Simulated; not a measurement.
The cell is a 12-atom cell of LiBH₄ started from a crystallographic database with hydrogen sites as listed; cell and atoms were relaxed with r2SCAN+rVV10. It is hexagonal, P6_3mc (No. 186); conventional cell a = 4.171 Å, c = 7.085 Å, 8.90 Å³ an atom. Around Li lie 7 H at 1.87–2.09 Å and 3 B at 2.45 Å; around B lie 4 H at 1.21–1.22 Å and 3 Li at 2.45 Å; around H lie 1 B at 1.21 Å and 1 Li at 1.87 Å; around H lie 1 B at 1.22 Å and 2 Li at 2.09 Å.

```yaml
crystal:
  lattice:
    - [4.17133, 0.00000, 0.00000]
    - [-2.08567, 3.61248, 0.00000]
    - [0.00000, 0.00000, 7.08512]
  atoms:
    - { symbol: Li, position: [0.33333, 0.66667, 0.11484] }
    - { symbol: Li, position: [0.66667, 0.33333, 0.61484] }
    - { symbol: B, position: [0.33333, 0.66667, 0.54943] }
    - { symbol: B, position: [0.66667, 0.33333, 0.04943] }
    - { symbol: H, position: [0.33333, 0.66667, 0.37851] }
    - { symbol: H, position: [0.66667, 0.33333, 0.87851] }
    - { symbol: H, position: [0.17507, 0.35014, 0.60774] }
    - { symbol: H, position: [0.82493, 0.17507, 0.10774] }
    - { symbol: H, position: [0.64986, 0.82493, 0.60774] }
    - { symbol: H, position: [0.82493, 0.64986, 0.10774] }
    - { symbol: H, position: [0.17507, 0.82493, 0.60774] }
    - { symbol: H, position: [0.35014, 0.17507, 0.10774] }
```

The questions ask for values computed with an electronic-structure code on this geometry. No spin polarisation and no zero-point or thermal motion.

Given (12×12×4 mesh): r2SCAN gives an indirect gap of 7.33 eV, from Γ–M (0.08 of the way from Γ) to L–M (0.53 of the way from L); the least direct gap is 7.70 eV at L–M (0.70 of the way from L).

Problem. Estimate the gap with LDA on 12×12×4.

Solution. The LDA gap is indirect, 6.45 eV (Γ–M (0.08 of the way from Γ) to L–M (0.50 of the way from L)), below the direct gap of 6.85 eV at L–M (0.70 of the way from L). The gap differs by -0.88 eV from r2SCAN's.

Problem. What does HSE06 give for the gap (6×6×2 mesh)?

Solution. HSE06 gives an indirect gap of 8.16 eV, from Γ–M (0.08 of the way from Γ) to L–M (0.53 of the way from L); the least direct gap is 8.55 eV at L–M (0.70 of the way from L). The gap differs by +0.83 eV from r2SCAN's.

Problem. Estimate the gap with DDH-PBE0 on 6×6×2.

Solution. With DDH-PBE0 the valence top lies at Γ–M (0.08 of the way from Γ) and the conduction bottom at L–M (0.53 of the way from L), 10.18 eV higher; the smallest vertical gap, at L–M (0.70 of the way from L), is 10.61 eV. The share of exact exchange is 0.407. The gap differs by +2.85 eV from r2SCAN's.

Problem. What does PBE0 give for the gap (6×6×2 mesh)?

Solution. With PBE0 the valence top lies at Γ–M (0.08 of the way from Γ) and the conduction bottom at L–M (0.53 of the way from L), 8.91 eV higher; the smallest vertical gap, at L–M (0.70 of the way from L), is 9.31 eV. The gap differs by +1.58 eV from r2SCAN's.

Problem. Order these levels by the gap that they give, smallest first.
A. HSE06
B. r2SCANh
C. DDH-PBE0
D. PBE0
E. LDA
F. PBE
G. r2SCAN

Solution. E (6.45 eV), F (6.89 eV), G (7.33 eV), B (8.04 eV), A (8.16 eV), D (8.91 eV), C (10.18 eV).

Problem. How strongly does the crystal screen a field with clamped ions (r2SCAN)?

Solution. ε∞: 2.43 along x and y, 2.33 along z. Born charges, averaged over directions: Li +1.07, B +0.11, H -0.36 to -0.27 e.

Problem. How do the levels compare, in gap and in cost?

Solution. r2SCAN covers 35 % of the step from PBE to HSE06, while HSE06 needs about 7 times r2SCAN's cost (on a coarser mesh). All these functionals give a gap of the same kind, indirect.

Where an edge lies off the special points, it is a point of the mesh or the k point where a search put PBE's edge or least direct gap, reused for the other functionals, whose own edges may lie a little apart.

The meshes of the hybrids are coarse, so their gaps aren't converged to the digits shown.

Timing: 11 timed runs behind this (inputs of 12 atoms) took 4.3 s to 1.8 min of wall time each (median 32 s), on 4 threads of Intel Xeon at 2.7 GHz. Among them: LDA single point, 4.3 s; PBE band structure, 6.1 s; r2SCAN single point, 9.4 s; HSE06 single point, 72 s; PBE0 single point, 73 s; r2SCANh single point, 1.8 min. Launch command: `dft run input.yaml --threads 4 --pin off --max-ram 7372MiB --backend cpu --events-out ev --progress --plain --runs-dir out`. Each time covers all that its run computed. The hosts were shared, and the program was a development build.
